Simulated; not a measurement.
**YTe: frozen-core PAW against all-electron methods**

```
Y Te
1.0
     0.00000    3.04750    3.04750
     3.04750    0.00000    3.04750
     3.04750    3.04750    0.00000
Y Te
1 1
Cartesian
  0.0000 0.0000 0.0000
  3.0475 3.0475 3.0475
```

Atom numbers follow the list: Y1, Te2.

The cell is COD entry 9008769, as deposited and not checked against the literature; nothing was relaxed.

Spin polarisation is left out, and whether a magnetic state lies lower isn't shown here.

No spin–orbit coupling, which matters for the heavy atoms here.

Methods: DFT, PBE, PAW with the program's default frozen-core files, scalar-relativistic; DFT, PBE, all-electron LAPW, scalar-relativistic.

For PAW: a Γ-centred 12×12×12 k mesh, Fermi–Dirac smearing of 0.05 eV, cutoff 420 eV, no spin polarisation. LAPW targets a basis error of 0.5 meV/atom. The runs share mesh, smearing and spin set-up. Plane-wave (PAW) pressures include the program's estimate of the Pulay term.

Stress and pressure are positive in compression.

Levels count from the Fermi level.

PAW results:

| quantity | PAW |
| --- | --- |
| pressure (GPa) | 2.41 |
| highest filled level at X (eV) | -1.942 |
| lowest empty level at X (eV) | 1.237 |
| highest filled level at W (eV) | -4.624 |
| lowest empty level at W (eV) | 0.777 |
| highest filled level at U (eV) | -0.512 |
| lowest empty level at U (eV) | 2.037 |

(1) What does LAPW (all electrons) give for the same quantities?

Results:

(1) 
| quantity | LAPW |
| --- | --- |
| pressure (GPa) | 2.42 |
| highest filled level at X (eV) | -1.943 |
| lowest empty level at X (eV) | 1.237 |
| highest filled level at W (eV) | -4.624 |
| lowest empty level at W (eV) | 0.777 |
| highest filled level at U (eV) | -0.512 |
| lowest empty level at U (eV) | 2.037 |

Cost: of two timed runs behind this (inputs of 2 atoms), the shorter took 20 s of wall time and the longer 41 s, on one thread (processor not recorded). Launch command: `dft run input.yaml --threads 1 --pin off --max-ram 2048MiB --backend cpu --events-out ev --progress --plain --runs-dir out`. The program was a development build.
